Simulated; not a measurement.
CdS with Pb replacing Cd, one structure, two calculations

Cell: a supercell of CdS (wurtzite type, P6_3mc) built from an entry of the Crystallography Open Database (COD), with the ions relaxed around the defect (PBE).

Space group P3m1 (No. 156); a = 8.3000, c = 13.4740 Å, γ = 120.00°.

```csv
site,Wyckoff,site symmetry,x,y,z
Pb,1a,3m.,0.0000,0.0000,0.0127
Cd2,1a,3m.,0.0000,0.0000,0.4905
Cd3,3d,.m.,0.0036,0.5018,0.9973
Cd4,3d,.m.,0.9942,0.4971,0.5008
Cd9,3d,.m.,0.1719,0.8281,0.2554
Cd10,3d,.m.,0.1665,0.8335,0.7411
Cd15,1c,3m.,0.6667,0.3333,0.2451
Cd16,1c,3m.,0.6667,0.3333,0.7544
S17,1a,3m.,0.0000,0.0000,0.2234
S18,1a,3m.,0.0000,0.0000,0.6815
S19,3d,.m.,0.0018,0.5009,0.1858
S20,3d,.m.,0.9947,0.4974,0.6876
S25,3d,.m.,0.1699,0.8301,0.4428
S26,3d,.m.,0.1739,0.8261,0.9284
S31,1c,3m.,0.6667,0.3333,0.4332
S32,1c,3m.,0.6667,0.3333,0.9419
```

One atom of each set is listed.

First run. Method: Kohn–Sham DFT, PBE, plane waves and PAW, scalar-relativistic, 420 eV cutoff, Γ-centred 3×3×2 k-points, Fermi–Dirac smearing 0.01 eV.

```json
{"site": "Pb", "V_zz (10²¹ V/m²)": "-4.27", "η": "0.00"}
{"site": "Cd2", "V_zz (10²¹ V/m²)": "3.00", "η": "0.00"}
{"site": "Cd3", "V_zz (10²¹ V/m²)": "-1.88", "η": "0.85"}
{"site": "Cd4", "V_zz (10²¹ V/m²)": "0.49", "η": "0.98"}
{"site": "Cd9", "V_zz (10²¹ V/m²)": "-2.51", "η": "0.28"}
{"site": "Cd10", "V_zz (10²¹ V/m²)": "2.36", "η": "0.07"}
{"site": "Cd15", "V_zz (10²¹ V/m²)": "0.55", "η": "0.00"}
{"site": "Cd16", "V_zz (10²¹ V/m²)": "-0.81", "η": "0.00"}
{"site": "S17", "V_zz (10²¹ V/m²)": "-6.41", "η": "0.00"}
{"site": "S18", "V_zz (10²¹ V/m²)": "-1.05", "η": "0.00"}
{"site": "S19", "V_zz (10²¹ V/m²)": "0.80", "η": "0.46"}
{"site": "S20", "V_zz (10²¹ V/m²)": "-0.70", "η": "0.03"}
{"site": "S25", "V_zz (10²¹ V/m²)": "-1.23", "η": "0.20"}
{"site": "S26", "V_zz (10²¹ V/m²)": "-2.96", "η": "0.02"}
```

Second run. The same atoms and settings, except that the functional is r2SCAN and the cutoff is 500 eV.

**Question.** Given the first result, estimate the second.

**Answer.** 

```tsv
site	V_zz	η	change of V_zz
Pb	-3.78	0.00	+0.49
Cd2	3.35	0.00	+0.35
Cd3	-2.00	0.83	-0.12
Cd4	-0.54	0.94	–
Cd9	-2.67	0.31	-0.16
Cd10	2.55	0.06	+0.19
Cd15	0.60	0.00	+0.05
Cd16	-0.82	0.00	-0.01
S17	-6.16	0.00	+0.25
S18	-0.97	0.00	+0.08
S19	0.72	0.40	-0.08
S20	-0.66	0.07	+0.04
S25	-1.25	0.18	-0.02
S26	-2.60	0.02	+0.36
```

The largest change of V_zz along a kept axis is on Pb, from -4.27 to -3.78. In per cent, |V_zz| changes by -11 on Pb, +2 to +12 on Cd, -12 to +2 on S (all sites that start above 0.5). On Cd4 the largest principal value lies along another axis in the second run, so the two V_zz can't be compared directly. The table leaves out 2 of the 16 sites, with |V_zz| up to 0.33; their tensors move by 0.04 at most along any direction. The statements above cover all sites.

The defect repeats with the cell of 32 atoms, so it feels its images: sites between two images don't show the values beside a lone defect, and zeros or small values of η there can come from the images' arrangement. Cd and S carry a gradient in the pure host already, so the values there aren't the defect's effect alone. The relaxation keeps the site symmetry 3m of the start, so the impurity can move only along its axis; a start off the site could end lower. Spin–orbit coupling is left out, which by the program's warning shifts gradients at and beside heavy atoms such as Pb by some per cent, and by up to a factor of two.
For the first run: With a gap of 0.8 eV on this mesh, small gradients can still move by 0.1 × 10²¹ V/m² or more as the k-mesh gets denser.

Run times: of two timed runs behind this (inputs of 32 atoms), the shorter needed 87 s of wall time and the longer 5.8 min, on 4 threads of Arm Neoverse V1 or Arm Neoverse V2. Launch command: `dft run input.yaml --threads 4 --pin off --max-ram 8192MiB --backend cpu --events-out ev --progress --plain --runs-dir out`. The machines were shared with other jobs. The program was a development build.
